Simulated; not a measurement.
## Polymorphs and borrowed structures of K2PtH6

K2PtH6 was placed in 3 structures, taken from a database of computed structures, borrowed from other compounds or built from prototypes, and relaxed with PBEsol and then r2SCAN+rVV10, symmetry kept. Energies are static, from a final single point; gaps are the least over its mesh and special points. Computed values for non-magnetic cells; some structures come from databases, others from prototypes and may be hypothetical.

| start | ends in | volume (Å³/atom) | energy, r2SCAN+rVV10 (meV/atom) | gap, r2SCAN+rVV10 (eV) | shaken (PBEsol) |
| --- | --- | --- | --- | --- | --- |
| Ti2Si6Mo type (No. 21) | Cmmm | 16.68 | 241 | 2.35 | not tested |
| Ce2Ge6Pd type (No. 38) | Amm2 | 13.44 | 453 | 1.64 | not tested |
| database cell Fm-3m (9 atoms) | Fm-3m | 14.39 | 0 | 4.25 | not tested |

Energies count from the lowest cell; the last column tells what a randomly displaced small cell does when relaxed without symmetry, which tests only the distortions that fit it.

Of the symmetric cells the lowest is the one started from database cell Fm-3m (9 atoms), which ends in Fm-3m (No. 225), 241 meV an atom below the next (Ti2Si6Mo type (No. 21)). Other structures, not tried here, could lie lower.

The cells in order of energy (the first three):
- database cell Fm-3m (9 atoms): Fm-3m, 14.39 Å³ an atom. K is surrounded by 12 H at 2.86 Å; H is surrounded by 1 Pt at 1.64 Å and 4 K at 2.86 Å; Pt is surrounded by 6 H at 1.64 Å.
- Ti2Si6Mo type (No. 21): Cmmm, 16.68 Å³ an atom. K has 4 H at 2.53 Å; H has 1 H at 0.75 Å; H has 1 Pt at 1.63 Å and 2 K at 2.53 Å; Pt has 4 H at 1.63 Å.
- Ce2Ge6Pd type (No. 38): Amm2, 13.44 Å³ an atom. Around K lie 8 H at 2.51–3.01 Å; around K lie 8 H at 2.66–2.75 Å; around H lie 2 Pt at 1.72 Å and 1 H at 1.76 Å and 2 K at 2.66 Å; around H lie 1 H at 1.76 Å and 2 Pt at 2.02 Å and 2 K at 3.01 Å; around H lie 1 H at 0.77 Å; around H lie 1 H at 0.77 Å and 2 K at 2.51 Å; around H lie 1 Pt at 1.62 Å and 4 K at 2.75 Å; around H lie 6 K at 2.68–2.91 Å (further sites aren't listed).

The lowest symmetric cell:
```yaml
crystal:
  lattice:
    - [0.00000, 4.01608, 4.01608]
    - [4.01608, 0.00000, 4.01608]
    - [4.01608, 4.01608, 0.00000]
  atoms:
    - { symbol: K, position: [0.75000, 0.75000, 0.75000] }
    - { symbol: K, position: [0.25000, 0.25000, 0.25000] }
    - { symbol: H, position: [0.79567, 0.79567, 0.20433] }
    - { symbol: H, position: [0.20433, 0.79567, 0.20433] }
    - { symbol: H, position: [0.79567, 0.20433, 0.20433] }
    - { symbol: H, position: [0.20433, 0.20433, 0.79567] }
    - { symbol: H, position: [0.79567, 0.20433, 0.79567] }
    - { symbol: H, position: [0.20433, 0.79567, 0.79567] }
    - { symbol: Pt, position: [0.00000, 0.00000, 0.00000] }
```

No spin-orbit coupling is included; it can move band edges with weight on the heavy atoms by tenths of an eV.

Wall times with 9 atoms in the input: r2SCAN+rVV10 single point (3 runs), 6.9 to 28 s each; r2SCAN+rVV10 relaxation (3 runs), 17 s to 3.8 min each; PBEsol relaxation (3 runs), 3.3 s to 3 min each. They ran on 4 threads of Arm Neoverse V1 or Arm Neoverse V2. Launch command: `dft run input.yaml --threads 4 --pin off --max-ram 4608MiB --backend cpu --events-out ev --progress --plain --runs-dir out`. Each time covers all that its run computed. The hosts were shared, so the times are rough. The program was a development build.
